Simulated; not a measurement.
# How much do the gradients of SiC with Nb replacing Si depend on the method?

Cell: a supercell of SiC (space group P6_3mc) built from an entry of the Crystallography Open Database (COD), with the ions relaxed around the defect (PBE).

Space group P3m1 (No. 156); a = 6.1900, c = 15.1700 Å, γ = 120.00°.

```csv
site,Wyckoff,site symmetry,x,y,z
Nb,1a,3m.,0.0000,0.0000,0.1234
Si2,3d,.m.,0.9980,0.4990,0.1240
Si5,1a,3m.,0.0000,0.0000,0.6252
Si6,3d,.m.,0.9993,0.4997,0.6252
Si9,3d,.m.,0.1677,0.3353,0.2964
Si11,1c,3m.,0.6667,0.3333,0.2931
Si13,3d,.m.,0.3338,0.1669,0.7906
Si14,1b,3m.,0.3333,0.6667,0.7892
Si17,3d,.m.,0.1696,0.3391,0.9546
Si19,1c,3m.,0.6667,0.3333,0.9566
Si21,3d,.m.,0.3338,0.1669,0.4599
Si22,1b,3m.,0.3333,0.6667,0.4617
C25,1a,3m.,0.0000,0.0000,0.9906
C26,3d,.m.,0.0004,0.5002,0.9991
C29,1a,3m.,0.0000,0.0000,0.4998
C30,3d,.m.,0.9993,0.4997,0.5003
C33,3d,.m.,0.1760,0.3520,0.1707
C35,1c,3m.,0.6667,0.3333,0.1668
C37,3d,.m.,0.3334,0.1667,0.6665
C38,1b,3m.,0.3333,0.6667,0.6655
C41,3d,.m.,0.1674,0.3348,0.8313
C43,1c,3m.,0.6667,0.3333,0.8328
C45,3d,.m.,0.3340,0.1670,0.3342
C46,1b,3m.,0.3333,0.6667,0.3369
```

One atom of each set is listed.

First run. Method: Kohn–Sham DFT, PBE, plane waves and PAW, scalar-relativistic, 420 eV cutoff, Γ-centred 4×4×2 k-points, Fermi–Dirac smearing 0.01 eV, cell charge +1.

```json
{"site": "Nb", "V_zz (10²¹ V/m²)": "-2.91", "η": "0.00"}
{"site": "Si2", "V_zz (10²¹ V/m²)": "1.70", "η": "0.20"}
{"site": "Si9", "V_zz (10²¹ V/m²)": "2.23", "η": "0.09"}
{"site": "Si13", "V_zz (10²¹ V/m²)": "-0.42", "η": "0.03"}
{"site": "Si14", "V_zz (10²¹ V/m²)": "-0.42", "η": "0.00"}
{"site": "Si17", "V_zz (10²¹ V/m²)": "1.56", "η": "0.95"}
{"site": "Si21", "V_zz (10²¹ V/m²)": "1.07", "η": "0.04"}
{"site": "Si22", "V_zz (10²¹ V/m²)": "1.08", "η": "0.00"}
{"site": "C25", "V_zz (10²¹ V/m²)": "-1.47", "η": "0.00"}
{"site": "C33", "V_zz (10²¹ V/m²)": "-1.22", "η": "0.18"}
{"site": "C38", "V_zz (10²¹ V/m²)": "0.035", "η": "0.00"}
{"site": "C41", "V_zz (10²¹ V/m²)": "0.11", "η": "0.02"}
{"site": "C45", "V_zz (10²¹ V/m²)": "-0.13", "η": "0.92"}
{"site": "C46", "V_zz (10²¹ V/m²)": "-0.19", "η": "0.00"}
```

Second run. The same atoms and settings, except that the functional is r2SCAN and the cutoff is 500 eV.

(1) What does the second run give?

## Answers

(1) 

| site | V_zz | η | change of V_zz |
| --- | --- | --- | --- |
| Nb | -2.93 | 0.00 | -0.02 |
| Si2 | 1.62 | 0.22 | -0.08 |
| Si9 | 2.23 | 0.11 | 0.00 |
| Si13 | -0.44 | 0.04 | -0.02 |
| Si14 | -0.45 | 0.00 | -0.03 |
| Si17 | -1.53 | 0.99 | – |
| Si21 | 1.11 | 0.04 | +0.04 |
| Si22 | 1.10 | 0.00 | +0.02 |
| C25 | -1.41 | 0.00 | +0.06 |
| C33 | -1.18 | 0.20 | +0.04 |
| C38 | 0.014 | 0.00 | -0.02 |
| C41 | 0.11 | 0.14 | 0.00 |
| C45 | -0.13 | 0.86 | 0.00 |
| C46 | -0.21 | 0.00 | -0.02 |

The largest change of V_zz along a kept axis is on Si2, from 1.70 to 1.62. In per cent, |V_zz| changes by +1 on Nb, -4 to +4 on Si, -4 to -3 on C (all sites that start above 0.5, bar those whose gradient vanishes or changes sign or whose main axis turns by over 40°). On Si17 the largest principal value lies along another axis in the second run, so the two V_zz can't be compared directly. The table leaves out 10 of the 24 sites, with |V_zz| up to 1.10; their tensors move by 0.02 at most along any direction. The statements above cover all sites.

The defect repeats with the cell of 48 atoms, so it feels its images: sites between two images don't show the values beside a lone defect, and zeros or small values of η there can come from the images' arrangement. C and Si carry a gradient in the pure host already, so the values there aren't the defect's effect alone. The relaxation keeps the site symmetry 3m of the start, so the impurity can move only along its axis; a start off the site could end lower. A uniform background compensates the cell's charge. Without spin–orbit coupling (the program notes it for Nb) the gradients can shift by some per cent, and by up to a factor of two, as the program warns.
For the first run: The cell keeps the host's lattice, where the PBE pressure is 5 GPa (in a charged cell this depends on the convention for the mean potential).

Timing: of two timed runs behind this (inputs of 48 atoms), the shorter needed 3 min of wall time and the longer 4.4 min, on one thread of Arm Neoverse V1. Launch command: `dft run input.yaml --threads 1 --pin off --max-ram 3072MiB --backend cpu --events-out ev --progress --plain --runs-dir out`. The machines were shared with other jobs. The program was a development build.
